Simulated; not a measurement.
**ScPt: from pressures at one cell to lattice constants**

```cif
data_structure
_symmetry_space_group_name_H-M 'P 1'
_symmetry_Int_Tables_number 1
_cell_length_a 3.2700
_cell_length_b 3.2700
_cell_length_c 3.2700
_cell_angle_alpha 90.000
_cell_angle_beta 90.000
_cell_angle_gamma 90.000
_cell_volume 34.97
loop_
_atom_site_label
_atom_site_type_symbol
_atom_site_fract_x
_atom_site_fract_y
_atom_site_fract_z
_atom_site_occupancy
Sc1 Sc 0.50000 0.50000 0.50000 1
Pt1 Pt 0.00000 0.00000 0.00000 1
```

The runs use the primitive cell with vectors (3.270, 0.000, 0.000), (0.000, 3.270, 0.000), (0.000, 0.000, 3.270) Å, to which the k mesh refers.

The cell is COD entry 1537628, as deposited and not checked against the literature; nothing was relaxed.

Spin polarisation is left out, and whether a magnetic state lies lower isn't shown here.

No spin–orbit coupling, which matters for the heavy atoms here.

All-electron LAPW, scalar-relativistic.

Numerical set-up: a Γ-centred 10×10×10 k mesh, Fermi–Dirac smearing of 0.05 eV, basis error target 0.25 meV/atom, no spin polarisation.

With PBE, a Birch–Murnaghan fit over five volumes gives V0 = 18.05 Å³/atom, B0 = 136.7 GPa and B0′ = 4.25. At the listed cell (17.48 Å³/atom) the functionals give these pressures:

```
functional  P (GPa)
       PBE     4.69
       LDA    -5.42
    PBEsol    -1.16
    r²SCAN     2.25
```

Q: Taking the stiffness at this cell, B = B0 + B0′P = 156.7 GPa, to hold for all functionals, estimate each one's zero-pressure volume for this shape.

A: Murnaghan's form from the cell, V0 = V (1 − B0′P/B)^(−1/B0′), gives LDA 16.93, PBEsol 17.36, r²SCAN 17.74 Å³/atom, against 18.05 for PBE; in length, LDA -2.1 %, PBEsol -1.3 %, r²SCAN -0.6 % from PBE. Each functional's own stiffness differs, by 20 to 30 % at times, and the shifts of volume are uncertain by as much.

Q: A second LDA run at V/V(cell) = 0.96 gives 0.72 GPa. Use both LDA points to improve its estimate.

A: The mean modulus over that step is −ΔP/Δln V = 150 GPa. A Murnaghan curve with the same B0′ through both points has B0 = 161 GPa and V0 = 16.86 Å³/atom, which replaces the first estimate of 16.93.

Run times: 9 timed runs behind this (inputs of 2 atoms) took 15 to 39 s of wall time each (median 26 s), on one thread (processor not recorded). The program was a development build.
